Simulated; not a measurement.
# Trial inputs on ScIn₃

The reference input for the program (plane-wave DFT with PAW):

```yaml
crystal:
  lattice:
    - [4.46, 0.0, 0.0]
    - [0.0, 4.46, 0.0]
    - [0.0, 0.0, 4.46]
  atoms:
    - { symbol: Sc, position: [0.0, 0.0, 0.0] }
    - { symbol: In, position: [0.0, 0.5, 0.5] }
    - { symbol: In, position: [0.5, 0.0, 0.5] }
    - { symbol: In, position: [0.5, 0.5, 0.0] }
basis:
  ecutwfc: 420
kpoints:
  mp_grid: { grid: [4, 4, 4] }
hamiltonian:
  xc: pbe
scf:
  occupations: { method: gaussian, width: 0.1 }
output:
  forces: true
  stress: true
  eigenvalues: true
```

Command:

```bash
dft run input.yaml --threads 1 --pin off --max-ram 1331MiB --backend cpu --events-out ev --progress --plain --runs-dir out
```

The run converges in 7 SCF iterations on 10 irreducible k-points: pressure 4.09 GPa, no gap.

These settings were drawn at random to show what each does; none of the numbers is a converged property of the crystal. Each trial's input is given as a difference from the reference's; energies are extrapolated to zero smearing where there is one, and pressure is positive in compression. Charged cells sit in a uniform background, and their pressures hang on that convention.

Trial 1:

```diff
 basis:
-  ecutwfc: 420
+  ecutwfc: "43 Ry"
 kpoints:
-  mp_grid: { grid: [4, 4, 4] }
+  mp_grid: { grid: [2, 2, 2] }
 scf:
+  mixing: { algorithm: msr1, beta: 0.068 }
+  max_iter: 300
 output:
+  dos: {}
```

The run converges in 8 SCF iterations on 4 irreducible k-points: energy 142 meV per atom above the reference, pressure 5.11 GPa, no gap.

Trial 2:

```diff
 basis:
-  ecutwfc: 420
+  ecutwfc: 550
+  xc_grid: 1
 scf:
-  occupations: { method: gaussian, width: 0.1 }
+  occupations: { method: tetrahedron }
+  max_iter: 40
```

The run converges in 6 SCF iterations on 10 irreducible k-points: energy 35.3 meV per atom below the reference, pressure 3.56 GPa, no gap. It warns that the printed bands weren't solved further after the SCF; that forces and stress under tetrahedra may miss the energy's slope.

Trial 3:

```diff
 basis:
-  ecutwfc: 420
+  ecutwfc: 330
 scf:
-  occupations: { method: gaussian, width: 0.1 }
+  occupations: { method: methfessel_paxton }
+magnetization:
+  spin_polarized: true
```

The run converges in 12 SCF iterations on 10 irreducible k-points: energy 8.64 meV per atom above the reference, pressure 4.13 GPa, no gap, cell moment 0.00 μB. It warns that the cutoff lies under the recommended one, 420 eV for these potentials; that no starting moments were given; that the state wasn't tested for a lower one.

Trial 4:

```diff
 crystal:
   atoms:
-    - { symbol: Sc, position: [0.0, 0.0, 0.0] }
+    - { symbol: Sc, position: [0.0, 0.0, 0.0], spin: 2.0 }
 basis:
-  ecutwfc: 420
+  ecutwfc: 260
 kpoints:
-  mp_grid: { grid: [4, 4, 4] }
+  mp_grid: { grid: [2, 2, 2], shift: [0.5, 0.5, 0] }
 hamiltonian:
-  xc: pbe
+  xc: lda
+  dispersion: d4
 scf:
-  occupations: { method: gaussian, width: 0.1 }
+  occupations: { method: cold, width: 0.092 }
+  lower_state_search: "off"
+  mixing: { beta: 0.2 }
+  initial_density: { chi_scale: 0, normalization: atom }
+  max_iter: 81
 output:
-  eigenvalues: true
+  eigenvalues: false
+  populations: true
+magnetization:
+  spin_polarized: true
+accuracy: low
```

The run converges in 17 SCF iterations on 2 irreducible k-points: pressure -3.59 GPa, cell moment 0.00 μB, smearing narrowed by the program to 0.0534 eV. It warns that the cutoff lies under the recommended one, 420 eV for these potentials; that the dispersion damping is borrowed from another functional; that the starting moments were lost; that the state wasn't tested for a lower one; that the mesh lowers the symmetry.

Trial 5:

```diff
 crystal:
+  symmetry: { tolerance: 0.01 }
-basis:
-  ecutwfc: 420
+basis: {}
 kpoints:
-  mp_grid: { grid: [4, 4, 4] }
+  mp_grid: { kspacing: 0.62 }
+accuracy: high
```

The run converges in 9 SCF iterations on 4 irreducible k-points: energy 49.7 meV per atom above the reference, pressure 2.66 GPa, no gap.

Trial 6:

```diff
 scf:
-  occupations: { method: gaussian, width: 0.1 }
+  occupations: { method: cold }
```

The run converges in 7 SCF iterations on 10 irreducible k-points: energy 0.08 meV per atom above the reference, pressure 4.11 GPa, no gap.

Trial 7:

```diff
 crystal:
   atoms:
-    - { symbol: Sc, position: [0.0, 0.0, 0.0] }
-    - { symbol: In, position: [0.0, 0.5, 0.5] }
-    - { symbol: In, position: [0.5, 0.0, 0.5] }
-    - { symbol: In, position: [0.5, 0.5, 0.0] }
+    - { symbol: Sc, position: [0.988, 0.67, 0.896] }
+    - { symbol: In, position: [0.988, 1.17, 1.396] }
+    - { symbol: In, position: [1.488, 0.67, 1.396] }
+    - { symbol: In, position: [1.488, 1.17, 0.896] }
+total_charge: -0.1
 basis:
+  xc_grid: 0
 scf:
-  occupations: { method: gaussian, width: 0.1 }
+  occupations: { method: fermi_dirac, width: "300 K" }
+  max_iter: 100
```

The program refuses the input:

```text
Error: YAML parse error: error: line 14 column 12: basis.xc_grid: `0` is not a whole number from 1 to 63 (the points along each axis for each point of the dense box); leave the key out and the level goes by the root key accuracy, what the run computes, its functional and its kind of files
```

Next try, with these keys changed back:

```diff
 basis:
-  xc_grid: 0
```

The run converges in 6 SCF iterations on 10 irreducible k-points: pressure 3.48 GPa (with the neutralising background of the charged cell), no gap.

Trial 8:

```diff
 kpoints:
-  mp_grid: { grid: [4, 4, 4] }
+  mp_grid: { grid: [2, 2, 2] }
 hamiltonian:
-  xc: pbe
+  xc: pbesol
 scf:
-  occupations: { method: gaussian, width: 0.1 }
+  occupations: { method: cold, width: 0.026 }
+  mixing: { algorithm: msr1, ndim: 6, q_tf: 1.8 }
+  max_iter: 58
```

The run converges in 7 SCF iterations on 4 irreducible k-points: pressure 1.36 GPa, no gap.

Trial 9:

```diff
 basis:
-  ecutwfc: 420
+  ecutwfc: 500
 hamiltonian:
-  xc: pbe
+  xc: revpbe
```

The run converges in 7 SCF iterations on 10 irreducible k-points: pressure 5.77 GPa, no gap.

Trial 10:

```diff
+total_charge: 1
 kpoints:
-  mp_grid: { grid: [4, 4, 4] }
+  mp_grid: { grid: [1, 3, 2] }
 scf:
+  mixing: { algorithm: broyden, beta: 0.078, ndim: 12 }
+  max_iter: 55
```

The run converges in 14 SCF iterations on 4 irreducible k-points: pressure 13.09 GPa (with the neutralising background of the charged cell), no gap. It warns that the mesh lowers the symmetry.

Trial 11:

```diff
+total_charge: 0.25
-basis:
-  ecutwfc: 420
+basis: {}
 kpoints:
-  mp_grid: { grid: [4, 4, 4] }
+  mp_grid: { grid: [1, 1, 1], shift: [0.83, 0.95, 0.13] }
 scf:
+  n_extra_bands: 30
```

The run converges in 7 SCF iterations on 1 irreducible k-point: pressure 10.49 GPa (with the neutralising background of the charged cell), no gap.

Trial 12:

```diff
 basis:
-  ecutwfc: 420
+  ecutwfc: 0
+  precision: f64
 kpoints:
-  mp_grid: { grid: [4, 4, 4] }
+  mp_grid: { kspacing: 1.3 }
 hamiltonian:
-  xc: pbe
+  xc: pw92
 scf:
-  occupations: { method: gaussian, width: 0.1 }
+  occupations: { method: tetrahedron }
+  n_extra_bands: 1
+  max_iter: 79
 output:
+  populations: true
+relax:
+  adjacent_minimum: "off"
+  f_tol: 0.01
+  max_steps: 10
+  cell: { p_target: 20 }
+magnetization:
+  spin_polarized: true
+  initial_magnetization: 0.0
+  spin_locking: { lock_magnetization: hard }
```

The program refuses the input:

```text
Error: invalid value for `basis.ecutwfc`: must be finite and > 0; got 0 eV
```

Wall times with 4 atoms in the input, where recorded: PBEsol single point, 2.6 s; LDA+D4 single point, 2.8 s; PBE single point (9 runs), 2.4 to 6.9 s each; revPBE single point, 5.9 s. They ran on one thread (processor not recorded). The times give a sense of scale, and aren't a controlled comparison. The program was a development build.
